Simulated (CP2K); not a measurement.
The system is ScS.

```
Sc S
1.0
     3.65291    0.00000    0.00000
     1.82646    3.16352    0.00000
     1.82646    1.05451    2.98259
Sc S
1 1
Direct
  0.50000 0.50000 0.50000
  0.00000 0.00000 0.00000
```

Program: CP2K 2026.2. Alike in all runs: task atomic charges; potentials or basis POTENTIAL_UZH Sc GTH-PBE-q11, S GTH-PBE-q6; TZVP-MOLOPT-PBE-GTH basis; no spin polarisation; cell as given; k mesh 9 × 9 × 9; smearing fermi-dirac 0.05 eV.

Question: Order these runs on this cell by their pressure, lowest first.
A. level PBEsol
B. level optB88-vdW; cutoff of the non-local correlation (Ry) 300
C. level LDA
D. level TASK

Answer: C (-3.5 GPa), A (-1.0 GPa), B (2.8 GPa), D (10.6 GPa).

Caveats: the potentials were made for another functional, which shifts forces and pressure; the basis of atomic orbitals isn't converged, which shifts pressures, moduli and gaps.

Runs at the PBE level aren't shown here.

Cost: 4 timed runs behind this (inputs of 2 atoms) needed 55 s to 2.5 min of wall time each, on one thread of Arm Neoverse V2. Launch command: `OMP_NUM_THREADS=1 cp2k.psmp -i scs_charges.inp -o scs_charges.out`. The hosts were shared, so the times are rough.
